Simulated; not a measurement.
Ge2Pt3: how the plane-wave cutoff moves the results

Computed with an electronic-structure code, DFT PBE, scalar-relativistic, plane waves, PAW.

```
CELL_PARAMETERS angstrom
3.46280 0.00762 -0.06537
0.01654 7.53470 -0.00570
-1.83641 -0.00839 6.24851
ATOMIC_POSITIONS crystal
Ge 0.48489 0.98807 0.00601
Ge 0.50179 0.49986 0.99333
Ge 0.75719 0.25493 0.51781
Ge 0.25072 0.75003 0.48415
Pt 0.95856 0.24968 0.92993
Pt 0.03189 0.75629 0.07719
Pt 0.17082 0.07653 0.32449
Pt 0.84525 0.94743 0.68494
Pt 0.81095 0.55631 0.66409
Pt 0.18469 0.44984 0.32061
```

| Property | Result |
| --- | --- |
| Γ-centred k-mesh | 8×4×6 |
| occupation rule | Gaussian smearing, 0.1 eV |
| spin treatment | unpolarised |
| valence charge of the PAW sets | Ge 14, Pt 18 |

The atoms are held and the plane-wave cutoff is swept. Energies are extrapolated to zero smearing and count from the reference run, 600 eV. The cell was strained and its atoms displaced at random, so that forces don't vanish. Spin–orbit coupling is left out. Pressure is positive in compression and holds a correction for the finite cutoff (Pulay stress).

Times are rough; the reference took 4.2 min on 2 threads of AMD EPYC (Zen 3), with other jobs on the host, peak memory 1.9 GiB.

Problem. One run gave ΔE = 1.89 meV/atom and P = 6.58 GPa. Which plane-wave cutoff did it use, of 200, 250, 300, 350, 420?

Solution. 420 eV. All runs:

```tsv
cutoff (eV)	ΔE (meV/atom)	P (GPa)	largest change of a force component (eV/Å)	plane waves at Γ	wall time (s)
200	9575	1.43	0.509	1039	97
250	1421	7.54	0.356	1471	120
300	140	6.87	0.023	1903	120
350	9.50	6.62	0.004	2401	140
420	1.89	6.58	0.001	3189	200
600	0.00	6.57	0.000	5391	250
```